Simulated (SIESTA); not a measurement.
The system is CuPd (Skaergaardite).

```
Pd Cu
1.0
     2.98800    0.00000    0.00000
     0.00000    2.98800    0.00000
     0.00000    0.00000    2.98800
Pd Cu
1 1
Direct
  0.50000 0.50000 0.50000
  0.00000 0.00000 0.00000
```

Base run:

```yaml
Program: SIESTA 5.4.2
Functional: PBEsol
Potentials_or_basis: PseudoDojo 0.4 standard (PBEsol files)
Basis: DZP (energy shift 0.003 Ry; two zetas on semicore shells)
Grid_cutoff: 800 Ry
Energy_shift: 0.003 Ry
k_mesh: 9 × 9 × 9
Occupations: fermi-dirac, width 0.05 eV
Spin: no spin polarisation
```

Its results: band gap on the k mesh none (metal or under the smearing width); pressure -3.5 GPa.

Question: The run is repeated on the same cell with these changes: functional from PBEsol to LDA; potentials or basis from PseudoDojo 0.4 standard (PBEsol files) to PseudoDojo 0.4 standard (LDA files). What comes out?

Answer: Band gap on the k mesh none (metal or under the smearing width); pressure -9.6 GPa.

Caveats: short orbitals over semicore shells can move pressures by several GPa; the basis of atomic orbitals isn't converged, which shifts pressures, moduli and gaps.

Wall-clock times with 2 atoms in the input: LDA single point, 47 s; PBEsol single point, 50 s. They ran on one thread of AMD EPYC 9R45 (Zen 5). Launch command of the longer: `siesta CuPd.fdf > CuPd.out 2>&1`. Each time covers all that its run computed. The hosts were shared with other jobs.
